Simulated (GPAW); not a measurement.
Crystal: P2Ru.

```
Ru P
1.0
     5.11690    0.00000    0.00000
     0.00000    5.89150    0.00000
     0.00000    0.00000    2.87090
Ru P
2 4
Direct
  0.50000 0.50000 0.50000
  0.00000 0.00000 0.00000
  0.33830 0.87270 0.50000
  0.66170 0.12730 0.50000
  0.83830 0.62730 0.00000
  0.16170 0.37270 0.00000
```

Base run:

```yaml
Program: GPAW 26.7.0
Functional: LDA
Potentials_or_basis: the program's PAW data sets (release 1.2.1) made for this functional
Cutoff: 450 eV
Basis: pw
k_mesh: 4 × 4 × 8
Occupations: fermi-dirac, width 0.05 eV
Spin: no spin polarisation
```

Its results: pressure -5.6 GPa; largest force 0.225 eV/Å.

The run is repeated on the same cell with these changes: cutoff from 450 eV to 600 eV; k mesh from 4 × 4 × 8 to 4 × 3 × 6. What comes out?

Pressure -5.0 GPa; largest force 0.213 eV/Å.

Caveats: the cutoff is short for stress and forces, so pressures can be off by a GPa or more (some runs).

Wall time of the runs with 6 atoms in the input: LDA single point, 69 s on one thread of Arm Neoverse V2; LDA band structure, 3.7 min on one thread of Arm Neoverse V1. The times give a sense of scale, and aren't a controlled comparison. The hosts were shared with other jobs, which can slow a run.
